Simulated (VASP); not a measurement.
A run of VASP 6.6.1:

File INCAR:

```
SYSTEM = MgTe
PREC = Accurate
ENCUT = 520
EDIFF = 1E-7
ISMEAR = 0
SIGMA = 0.02
LREAL = .FALSE.
LASPH = .TRUE.
NELM = 100
ALGO = Normal
ISIF = 2
LWAVE = .FALSE.
LCHARG = .FALSE.
GGA = PE
NBANDS = 11
```

Contents of KPOINTS:

```
Automatic mesh
0
G
  8 8 8
  0 0 0
```

POSCAR

```
MgTe
1.0
   -0.3878398589      3.5402022317      3.5402022317
    3.1523623729      0.0000000000      3.1523623729
    3.1523623729      3.1523623729      0.0000000000
Mg Te
1 1
Direct
   -0.0267953502      0.0089317834      0.0089317834
    0.7767953502      0.7410682166      0.7410682166
```

Potentials or basis: VASP PAW PBE potentials, release 64 (Mg, Te).

Command:

```bash
$ cat potpaw_PBE.64/Mg/POTCAR potpaw_PBE.64/Te/POTCAR > POTCAR
$ mpirun -np 1 vasp_std > vasp.out
```

Hardware: 1 thread of Intel(R) Xeon(R) Platinum 8488C (Sapphire Rapids) (shared host).

How long does it take, and how much memory?

Wall time 41 s on 1 thread of Intel(R) Xeon(R) Platinum 8488C (Sapphire Rapids) (shared host), peak memory 0.24 GiB. Counts: scf iterations 14, k points 65.
